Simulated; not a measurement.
**Band structure of NaHg$_{2}$**

```xyz
3
Lattice="5.0290 0.0000 0.0000 -2.5145 4.3552 0.0000 0.0000 0.0000 3.2304" Properties=species:S:1:pos:R:3 pbc="T T T"
Na    0.0000    0.0000    0.0000
Hg    0.0000    2.9035    1.6152
Hg    2.5145    1.4517    1.6152
```

Atoms are numbered in the order listed.

The conventional cell has a = 5.029 Å, b = 5.029 Å, c = 3.230 Å, α = 90.00°, β = 90.00°, γ = 120.00°. Around Na (atom 1) lie 2 Na at 3.23 Å and 12 Hg at 3.32 Å. Hg (atom 2) is surrounded by 5 Hg at 2.90 to 3.23 Å and 6 Na at 3.32 Å.

The cell is COD entry 2310236, as deposited and not checked against the literature; nothing was relaxed.

Spin–orbit coupling is left out, though it moves levels of the heavy atoms by tenths of an eV or more.

Theory: DFT, PBEsol, all-electron LAPW, scalar-relativistic.

Sampling and basis: a Γ-centred 8×8×10 k mesh, Fermi–Dirac smearing of 0.05 eV, basis error target 1 meV/atom, no spin polarisation.

Points in fractions of the reciprocal vectors of this cell: Γ (0, 0, 0), M (0.5, 0, 0), K (0.333, 0.333, 0), A (0, 0, 0.5), L (0.5, 0, 0.5), H (0.333, 0.333, 0.5). The path runs Γ–M–K–Γ–A–L–H–A–L. Energies are in eV from the Fermi level; (×n) counts levels within 4 meV of each other, which need not be degenerate by symmetry.

Q: Metal or insulator at this level of theory?

A: No gap opens: metallic or semimetallic.

Q: Tabulate bands 44 to 51, counted from the lowest band of the run, along the path.

A: 
```csv
k (1/Å),point,band 44,band 45,band 46,band 47,band 48,band 49,band 50,band 51
0.00,Γ,-6.93,-6.93,-6.35,-6.35,-0.08,1.21,1.21,3.76
0.10,,-6.94,-6.93,-6.36,-6.35,-0.54,1.06,1.54,3.38
0.21,,-6.88,-6.85,-6.38,-6.34,-1.35,0.70,1.78,3.48
0.31,,-6.71,-6.69,-6.40,-6.32,-2.21,0.28,1.63,4.17
0.41,,-6.55,-6.50,-6.43,-6.31,-3.06,-0.09,1.41,5.09
0.52,,-6.46,-6.42,-6.30,-6.19,-3.85,-0.39,1.24,6.12
0.62,,-6.49,-6.34,-6.29,-5.78,-4.56,-0.59,1.13,7.19
0.72,M,-6.50,-6.31,-6.28,-5.39,-5.06,-0.65,1.09,7.73
0.78,,-6.50,-6.30,-6.28,-5.39,-5.05,-0.82,1.30,7.44
0.84,,-6.52,-6.28,-6.26,-5.39,-5.03,-1.19,1.77,6.96
0.90,,-6.54,-6.27,-6.20,-5.39,-5.00,-1.60,2.36,6.49
0.96,,-6.56,-6.26,-6.12,-5.39,-4.98,-1.97,3.00,6.03
1.02,,-6.60,-6.26,-6.05,-5.37,-4.98,-2.27,3.66,5.59
1.08,,-6.63,-6.25,-5.99,-5.30,-5.04,-2.46,4.29,5.18
1.14,K,-6.66,-6.25,-5.97,-5.17,-5.17,-2.52,4.79,4.79
1.26,,-6.59,-6.26,-6.03,-5.58,-4.74,-2.31,4.10,4.84
1.38,,-6.53,-6.27,-6.18,-6.03,-4.13,-1.80,3.51,4.33
1.49,,-6.47,-6.41,-6.37,-6.29,-3.39,-1.12,3.01,3.83
1.61,,-6.67,-6.58,-6.42,-6.31,-2.53,-0.36,2.58,3.43
1.73,,-6.85,-6.79,-6.38,-6.33,-1.60,0.39,2.16,3.22
1.85,,-6.94,-6.93,-6.36,-6.35,-0.65,0.99,1.64,3.32
1.97,Γ,-6.93,-6.93,-6.35,-6.35,-0.08,1.21,1.21,3.76
2.11,,-6.97,-6.97,-6.38,-6.38,-0.03,1.32,1.32,3.83
2.25,,-7.04,-7.04,-6.43,-6.43,0.12,1.63,1.63,4.04
2.39,,-7.02,-6.78,-6.52,-6.52,0.38,2.10,2.10,3.16
2.53,,-6.61,-6.61,-6.45,-6.38,0.80,1.49,2.69,2.69
2.67,,-6.70,-6.70,-6.14,-5.53,-0.07,1.41,3.31,3.31
2.80,,-6.77,-6.77,-5.92,-4.57,-1.45,2.22,3.84,3.84
2.94,A,-6.80,-6.80,-5.84,-3.93,-2.23,2.90,4.06,4.07
3.05,,-6.81,-6.79,-5.85,-3.91,-2.17,2.37,3.85,3.91
3.15,,-6.74,-6.73,-5.86,-3.86,-2.00,1.46,3.39,3.53
3.25,,-6.60,-6.59,-5.87,-3.75,-1.72,0.54,2.90,3.00
3.36,,-6.45,-6.45,-5.89,-3.59,-1.37,-0.33,2.42,2.46
3.46,,-6.34,-6.32,-5.92,-3.35,-1.11,-0.98,1.85,2.13
3.56,,-6.27,-6.21,-5.95,-3.06,-1.75,-0.60,1.36,1.91
3.66,L,-6.24,-6.17,-5.97,-2.85,-2.07,-0.42,1.14,1.84
3.72,,-6.24,-6.16,-5.97,-2.84,-2.07,-0.41,1.13,1.69
3.78,,-6.23,-6.16,-5.96,-2.82,-2.07,-0.35,1.08,1.34
3.84,,-6.22,-6.16,-5.95,-2.78,-2.06,-0.27,0.96,1.01
3.90,,-6.21,-6.15,-5.95,-2.71,-2.08,-0.15,0.61,0.91
3.96,,-6.19,-6.15,-5.94,-2.62,-2.12,0.00,0.33,0.76
4.02,,-6.17,-6.15,-5.93,-2.51,-2.22,0.16,0.18,0.59
4.08,H,-6.16,-6.16,-5.93,-2.36,-2.36,0.11,0.38,0.38
4.20,,-6.20,-6.15,-5.93,-2.74,-1.95,-0.10,0.30,0.87
4.32,,-6.28,-6.21,-5.93,-3.14,-1.39,-0.62,0.77,1.45
4.44,,-6.41,-6.34,-5.90,-3.46,-1.12,-0.66,1.43,2.08
4.56,,-6.55,-6.50,-5.88,-3.68,-1.57,0.21,2.20,2.75
4.68,,-6.71,-6.68,-5.86,-3.83,-1.92,1.20,3.03,3.38
4.79,,-6.82,-6.79,-5.85,-3.91,-2.15,2.24,3.76,3.86
4.91,A,-6.80,-6.80,-5.84,-3.93,-2.23,2.90,4.06,4.07
```

Timing: the run behind this (3 atoms in its input) needed 2 min on one thread of Arm Neoverse V1, with a peak memory of 0.6 GiB. Launch command: `dft run input.yaml --threads 1 --pin off --max-ram 4096MiB --backend cpu --events-out ev --progress --plain --runs-dir out`. The host was shared with other jobs. The program was a development build.
